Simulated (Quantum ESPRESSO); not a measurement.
# ScS (Fm-3m) in Quantum ESPRESSO: reference runs, part 2 of 2

Quantum ESPRESSO 7.5. The steps go on from the part before.

## 10. Single point, PBE, 18.27 Å³/atom

Contents of pw.in:

```
&CONTROL
  calculation = 'scf'
  prefix = 'pwscf'
  outdir = './tmp'
  pseudo_dir = './pseudo'
  tprnfor = .true.
  tstress = .true.
  disk_io = 'nowf'
/
&SYSTEM
  ibrav = 0
  nat = 2
  ntyp = 2
  ecutwfc = 60
  ecutrho = 440
  nbnd = 15
  occupations = 'smearing'
  smearing = 'fd'
  degauss = 0.00367493
/
&ELECTRONS
  conv_thr = 4d-10
  electron_maxstep = 120
  mixing_beta = 0.5
/
ATOMIC_SPECIES
Sc    44.9559 Sc_ONCV_PBE-1.0.oncvpsp.upf
S     32.0600 s_pbe_v1.4.uspp.F.UPF
CELL_PARAMETERS angstrom
   0.0000000000    2.6336599203    2.6336599203
   2.6336599203    0.0000000000    2.6336599203
   2.6336599203    2.6336599203    0.0000000000
ATOMIC_POSITIONS crystal
Sc     0.5000000000    0.5000000000    0.5000000000
S      0.0000000000    0.0000000000    0.0000000000
K_POINTS automatic
9 9 9 0 0 0
```

Potentials or basis: SSSP 1.3 efficiency PBE.

Run with:

```bash
OMP_NUM_THREADS=1 pw.x -in pw.in > pw.out
```

pw.out:

```text
This program is part of the open-source Quantum ESPRESSO suite
     for quantum simulation of materials; please cite
[... 6 lines left out ...]
     using ibrav=0 with symmetry is DISCOURAGED, use correct ibrav instead

     Subspace diagonalization in iterative solution of the eigenvalue problem:
     a serial algorithm will be used

     G-vector sticks info
     --------------------
     sticks:   dense  smooth     PW     G-vecs:    dense   smooth      PW
     Sum        1507     823    253                38517    15473    2637

     Using Slab Decomposition

     bravais-lattice index     =            0
     lattice parameter (alat)  =       7.0384  a.u.
     unit-cell volume          =     246.5504 (a.u.)^3
     number of atoms/cell      =            2
     number of atomic types    =            2
     number of electrons       =        17.00
     number of Kohn-Sham states=           15
     kinetic-energy cutoff     =      60.0000  Ry
     charge density cutoff     =     440.0000  Ry
     scf convergence threshold =      4.0E-10
     mixing beta               =       0.5000
     number of iterations used =            8  plain     mixing
     Exchange-correlation=  SLA  PW   PBX  PBC
                           (   1   4   3   4   0   0   0)

     celldm(1)=   7.038394  celldm(2)=   0.000000  celldm(3)=   0.000000
     celldm(4)=   0.000000  celldm(5)=   0.000000  celldm(6)=   0.000000

     crystal axes: (cart. coord. in units of alat)
               a(1) = (   0.000000   0.707107   0.707107 )
[... 83 lines left out ...]

     Dense  grid:    38517 G-vectors     FFT dimensions: (  48,  48,  48)

     Smooth grid:    15473 G-vectors     FFT dimensions: (  36,  36,  36)

     Initial potential from superposition of free atoms

     starting charge      16.9973, renormalised to      17.0000
     Starting wfcs are   14 randomized atomic wfcs +    1 random wfcs

     Self-consistent Calculation

     iteration #  1     ecut=    60.00 Ry     beta= 0.50
     Davidson diagonalization with overlap
     ethr =  1.00E-02,  avg # of iterations =  3.8

     Threshold (ethr) on eigenvalues was too large:
     Diagonalizing with lowered threshold

     Davidson diagonalization with overlap
     ethr =  2.73E-04,  avg # of iterations =  3.1

     total energy              =    -116.22399421 Ry
     estimated scf accuracy    <       0.05155279 Ry
[... 50 lines left out ...]
     iteration #  9     ecut=    60.00 Ry     beta= 0.50
     Davidson diagonalization with overlap
     ethr =  8.32E-12,  avg # of iterations =  2.5

     End of self-consistent calculation

          k = 0.0000 0.0000 0.0000 (  1917 PWs)   bands (ev):

   -38.6872 -17.2721 -17.2721 -17.2721  -3.5268   8.8083   8.8083   8.8083
    11.5598  11.5598  11.5598  12.0182  12.0182  13.9829  20.3957
[... 168 lines left out ...]
   -38.6707 -17.3678 -17.3490 -17.3206  -2.3149   5.8692   6.3578   6.7018
    12.2227  12.9030  13.6295  13.9282  14.1442  18.0094  18.6351

     the Fermi energy is    11.8390 ev

!    total energy              =    -116.23992854 Ry
     estimated scf accuracy    <          1.1E-10 Ry
     smearing contrib. (-TS)   =      -0.00067695 Ry
     internal energy E=F+TS    =    -116.23925158 Ry

     The total energy is F=E-TS. E is the sum of the following terms:
     one-electron contribution =     -29.81418228 Ry
     hartree contribution      =      20.86682351 Ry
     xc contribution           =     -20.52414699 Ry
     ewald contribution        =     -86.76774583 Ry

     convergence has been achieved in   9 iterations

     Forces acting on atoms (cartesian axes, Ry/au):

     atom    1 type  1   force =     0.00000000    0.00000000    0.00000000
     atom    2 type  2   force =     0.00000000    0.00000000    0.00000000

     Total force =     0.000000     Total SCF correction =     0.000000

     Computing stress (Cartesian axis) and pressure

          total   stress  (Ry/bohr**3)                   (kbar)     P=      -25.95
  -0.00017643   0.00000000   0.00000000          -25.95        0.00        0.00
   0.00000000  -0.00017643   0.00000000            0.00      -25.95        0.00
   0.00000000   0.00000000  -0.00017643            0.00        0.00      -25.95

=------------------------------------------------------------------------------=
   JOB DONE.
=------------------------------------------------------------------------------=
```

What came out:

- Free energy: -1581.5248 eV
- Pressure: -2.6 GPa
- Band gap on the k mesh: none (metal or under the smearing width)

## 11. Equation of state, PBE

Potentials or basis: SSSP 1.3 efficiency PBE.

No new run: the results of the series are fitted here.

Results:

```
Equilibrium volume                      : 17.77 Å³/atom
Bulk modulus                            : 100 GPa
Pressure derivative of the bulk modulus : 4.2
```

Energy against volume, from the lowest point:
```
volume (Å³/atom)  energy (meV/atom)
          16.199              50.26
          16.544              29.35
          16.889              14.43
          17.233               4.90
          17.578               0.25
          17.923               0.00
          18.267               3.72
```

PBE usually gives volumes a little too large and moduli too small. Zero-point motion and thermal expansion aren't in these numbers.

## 12. The runs side by side

```csv
task,cell,gap on the mesh (eV),pressure (GPa)
single point,as given,none,3.3
single point,"atoms moved at random, drawn with an rms of 0.05 Å",none,3.5
equation of state,as given,-,-
```

Alike in all rows: level PBE; potentials or basis SSSP 1.3 efficiency PBE; no spin polarisation; k mesh 9 × 9 × 9; cutoff (eV) 816; smearing fermi-dirac 0.05 eV.

Total energies depend on the potentials used, so only differences within one code and one set of settings carry meaning.
